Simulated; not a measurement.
Debugging a calculation of NbAs2

Intended: NbAs2, PBE, plane waves and PAW. The input:

```yaml
crystal:
  lattice:
    - [4.684, -1.698, 0.0]
    - [4.684, 1.698, 0.0]
    - [-3.83093, 0.0, 6.79326]
  atoms:
    - { symbol: Nb, position: [0.1574, 0.1574, 0.1965] }
    - { symbol: Nb, position: [0.8426, 0.8426, 0.8035] }
    - { symbol: As, position: [0.4059, 0.4059, 0.1084] }
    - { symbol: As, position: [0.5941, 0.5941, 0.8916] }
    - { symbol: As, position: [0.86, 0.86, 0.472] }
    - { symbol: As, position: [0.14, 0.14, 0.528] }
basis:
  ecutwfc: 420
kpoints:
  mp_grid: { grid: [12, 12, 6] }
hamiltonian:
  xc: optb88
scf:
  occupations: { method: gaussian, width: 0.1 }
output:
  forces: true
  stress: true
  eigenvalues: true
```

Command:

```bash
dft run input.yaml --threads 1 --pin off --max-ram 2560MiB --backend cpu --events-out ev --progress --plain --runs-dir out
```

Output, shortened:

```text
Error: YAML parse error: error: line 18 column 7: hamiltonian.xc: unknown variant `optb88`, expected one of `lda`, `lda-pw`, `pw92`, `pbe`, `pbesol`, `rpbe`, `revpbe`, `blyp`, `pbe0`, `revpbe0`, `b3lyp`, `b3lyp5`, `hse06`, `wpbeh`, `hiss`, `lc_wpbe`, `cam_b3lyp`, `hf`, `r2scan`, `r2scanh`, `r2scan0`, `r2scan50`
  --> <input>:18:7
   |
16 |   mp_grid: { grid: [12, 12, 6] }
17 | hamiltonian:
18 |   xc: optb88
   |       ^ hamiltonian.xc: unknown variant `optb88`, expected one of `lda`, `lda-pw`, `pw92`, `pbe`, `pbesol`, `rpbe`, `revpbe`, `blyp`, `pbe0`, `revpbe0`, `b3lyp`, `b3lyp5`, `hse06`, `wpbeh`, `hiss`, `lc_wpbe`, `cam_b3lyp`, `hf`, `r2scan`, `r2scanh`, `r2scan0`, `r2scan50`
19 | scf:
20 |   occupations: { method: gaussian, width: 0.1 }
   |
```

Problem. What is wrong, and how is it cured?

Solution. The fault is a functional's name that the program doesn't know. The name isn't in the program's list. The cure is a listed name.

The change to the input:

```diff
 hamiltonian:
-  xc: optb88
+  xc: pbe
```

The mended run converges, with a pressure of 2.69 GPa, a largest force of 0.135 eV/Å, no gap.

The mended run took 100 s on 1 thread of Intel(R) Xeon(R) Processor @ 2.70GHz, with other jobs on the host, peak memory 1.1 GiB.